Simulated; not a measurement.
# MoS$_{2}$: Cu interstitial

Method: DFT PBE, scalar-relativistic, plane waves, PAW. Run with 420 eV cutoff, 2×2×2 k-mesh, shifted by half a step, Gaussian smearing of 0.01 eV, collinear spin.

Host crystal, relaxed:

```xyz
3
Lattice="1.5926 0.9195 7.4383 -1.5926 0.9195 7.4383 0.0000 -1.8390 7.4383" Properties=species:S:1:pos:R:3 pbc="T T T"
Mo    0.0000    0.0000   22.3100
S     0.0000    0.0000    8.9959
S     0.0000    0.0000    5.8708
```

Supercell of 39 atoms, rows in host cell vectors: 2 1 -2; -2 2 1; 1 -2 2. Atoms relax at the host's cell, keeping the symmetry that the supercell leaves at the site. The cell is small, so energies carry finite-size errors of tenths of an eV. The host's Kohn–Sham gap is 1.45 eV. Atoms are taken from and returned to the elements' standard states. Charged cells are corrected for image charges with the computed static dielectric tensor (mean 9.7) and aligned with the host's potential at far atoms (alignment terms reach 0.27 eV). No band-filling term is added, and the Fermi level counts from the host's valence band top.

Starting moments were lost in some runs.

Defect: Cu interstitial set at (0.500, 0.531, 0.531) of the host cell. Before relaxation its nearest neighbours are 2 S at 2.48 Å, 1 S at 2.54 Å, 1 S at 2.63 Å.

| charge | E_f at the valence band top (eV) | over the neutral state (eV) | moment (μB) | largest move (Å) | atoms near the site |
| --- | --- | --- | --- | --- | --- |
| +1 | 0.67 | -1.05 | 0.00 | 0.23 | 1 S at 2.29 Å, 2 S at 2.54 Å, 1 S at 2.70 Å |
| 0 | 1.73 | 0.00 | 1.00 | 0.22 | 1 S at 2.31 Å, 2 S at 2.55 Å, 1 S at 2.60 Å |

Among the charges computed the stable one is +1 at the valence band top, changing to 0 at 1.05 eV. Other sites of the defect weren't tried.

Timing: 6 of the runs behind this took 3.3 s to 3.6 min of wall time each (median 45 s), on 1 to 10 threads of various AMD EPYC and Intel Xeon processors (where recorded). Among them: PBE single point (39 atoms), 65 s on 4 threads; PBE relaxation (2 runs, 40 atoms), 3.6 min each on 4 threads. The times give a sense of scale, and aren't a controlled comparison. Some machines were shared, and the program was a development build.
